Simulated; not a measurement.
# MoC: how the free axis answers a strain

MoC, P-6m2, a = 2.892 Å, c = 2.805 Å. The structure is a Materials Project entry; whether it is the stable form wasn't checked. The program: PBEsol, PAW, 420 eV, Γ-centred 18×18×14 mesh on 2 atoms, Gaussian smearing 0.10 eV; no spin polarisation. Series: biaxial strain in the a-b plane, c and atoms relaxed; x is the strain in per cent. y is the change of c in per cent of 2.805 Å.

```
x (%) y (%)
 -4.5      ?
 -3.0   1.36
 -1.5   0.65
  0.0   0.00
  1.5  -0.57
  3.0  -1.10
  4.5  -1.60
```

Q: Fit y = c1 x + c2 x² to the other rows, say what c1 measures, and predict the missing y.

A: Least squares on the rows shown. y = −0.4119 x + 0.01314 x². With no stress along c, c1 = −2C13/C33 = -0.412. At x = -4.5 the fit asked for gives 2.12 %. The run gave 2.15 %, so the fit is 0.03 % too low, a small miss on the scale of the series.

Wall times with 2 atoms in the input, where recorded: PBEsol single point, 6.6 s; PBEsol cell relaxation (6 runs), 54 to 76 s each. They ran on one thread (processor not recorded). Each time covers all that its run computed. The program was a development build.
